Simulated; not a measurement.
# InCu2 at several levels of theory

Method: plane-wave DFT with PAW. The atoms stay where they are, in a cell that isn't relaxed at these levels; pressure is positive in compression.

```
In Cu
1.0
     4.29430    0.00000    0.00000
    -2.14715    3.71897    0.00000
     0.00000    0.00000    5.23280
In Cu
2 4
Direct
  0.33333 0.66667 0.75000
  0.66667 0.33333 0.25000
  0.33333 0.66667 0.25000
  0.66667 0.33333 0.75000
  0.00000 0.00000 0.00000
  0.00000 0.00000 0.50000
```

```json
{
  "occupation rule": "Gaussian smearing, 0.1 eV",
  "spin treatment": "unpolarised"
}
```

```tsv
functional	mesh	cutoff (eV)	gap on mesh (eV)	P (GPa)
PBE	9×9×8	420	metal	14.1
LDA	9×9×8	420	metal	1.7
PBEsol	9×9×8	420	metal	6.8
r2SCAN	9×9×8	500	metal	9.0
```

Rough cost on one shared core, as a multiple of the first run's: LDA 0.9, PBEsol 0.9, r2SCAN 2.

Wall times with 6 atoms in the input: LDA single point, 18 s; PBEsol single point, 20 s; PBE single point, 21 s; r2SCAN single point, 42 s. They ran on one thread (processor not recorded). Each time covers all that its run computed. The program was a development build.
